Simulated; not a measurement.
**BP: the effect of functional**

Crystal: BP.

```
P B
1.0
     3.23027    0.00000    0.00000
    -1.61514    2.79750    0.00000
     0.00000    0.00000    5.35969
P B
2 2
Direct
  0.33333 0.66667 0.37459
  0.66667 0.33333 0.87459
  0.33333 0.66667 0.00041
  0.66667 0.33333 0.50041
```

Measurements of this composition are mostly on another form, of space group No. 216.

The cell isn't the ideal one: volume scaled by 1.04.

Alike in all runs:

| Item | Value |
| --- | --- |
| Program | unnamed code |
| Task | single point |
| Potentials or basis | built-in PAW |
| k mesh | 10 × 10 × 5 |
| Occupations | fermi-dirac, width 0.05 eV |
| Spin | no spin polarisation |

```tsv
functional	cutoff	gap on the mesh (eV)	pressure (GPa)	largest force (eV/Å)
r2SCAN	500 eV (not typed: the program's choice for these potentials)	1.42	-5.8	0.02
LDA	420 eV (not typed: the program's choice for these potentials)	?	?	?
PBEsol	420 eV (not typed: the program's choice for these potentials)	1.12	-7.4	0.02
```

Problem. What does the run with functional LDA give?

Solution. gap on the mesh 1.17 eV; pressure -10.5 GPa; largest force 0.03 eV/Å.

Caveats: odd divisions of the mesh miss points on the zone boundary, where band edges often lie, so the gap on the mesh can be too wide; the PAW data sets come from PBE, with cores solved anew for the run's functional, which leaves a small shift of forces and pressure.

A k mesh can miss the band edges.

Wall-clock times with 4 atoms in the input: LDA single point, 1.6 s; PBEsol single point, 2.5 s; r2SCAN single point, 3.4 s. They ran on one thread of Intel Xeon at 2.3 GHz. Launch command: `dft run input.yaml --threads 1 --pin off --max-ram 3584MiB --backend cpu --events-out ev --progress --plain --runs-dir out`. The times give a sense of scale, and aren't a controlled comparison. The hosts were shared, so the times are rough. The program was a development build.
